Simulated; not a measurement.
The system is BaS.

```
Ba S
1.0
     0.00000    3.19375    3.19375
     3.19375    0.00000    3.19375
     3.19375    3.19375    0.00000
Ba S
1 1
Direct
  0.00000 0.00000 0.00000
  0.50000 0.50000 0.50000
```

```yaml
Program: an electronic-structure code
Task: relaxation of cell and atoms
Functional: RPBE
Dispersion: D3(BJ)
Potentials_or_basis: built-in PAW
Cutoff: "420 eV (not typed: the program's choice for these potentials)"
k_mesh: 7 × 7 × 7
Occupations: fermi-dirac, width 0.05 eV
Spin: no spin polarisation
```

At the start: volume 32.58 Å³/atom.

Question: How do energy, volume and symmetry change on relaxing?

Answer: It ends after 6 steps and the volume is 25.97 Å³/atom (-20.3 %); space group Fm-3m (No. 225, to 0.05 Å).

The path:
| step | energy change (eV) | largest force (eV/Å) | volume (Å³) |
| --- | --- | --- | --- |
| 1 | 0.0000 | 0.0000 | 65.15 |
| 2 | -0.4802 | 0.0000 | 56.08 |
| 3 | -0.5253 | 0.0000 | 49.65 |
| 4 | -0.5522 | 0.0000 | 52.26 |
| 5 | -0.5528 | 0.0000 | 51.94 |
| 6 | -0.5524 | 0.0000 | 51.94 |

Final structure:
```
CELL_PARAMETERS angstrom
0.00000 2.96133 2.96133
2.96133 0.00000 2.96133
2.96133 2.96133 0.00000
ATOMIC_POSITIONS crystal
Ba 0.00000 0.00000 0.00000
S 0.50000 0.50000 0.50000
```

Caveat: the volume moved by over 15 %; the plane-wave basis is chosen anew once the cell has moved, so the energies of steps on either side of that aren't comparable; the volume moved by -20 % from the deposited cell, more than functionals usually miss; the PAW data sets come from PBE, with cores solved anew for the run's functional, which leaves a small shift of forces and pressure.

Time and hardware: the RPBE+D3(BJ) cell relaxation behind this (2 atoms in its input) took 3.1 s (wall time) on 2 threads of Intel Xeon Platinum 8488C (Sapphire Rapids), with a peak memory of 0.4 GiB. Launch command: `dft run input.yaml --threads 2 --pin off --max-ram 5632MiB --backend cpu --events-out ev --progress --plain --runs-dir out`. The host was shared, so the time is rough. The program was a development build.
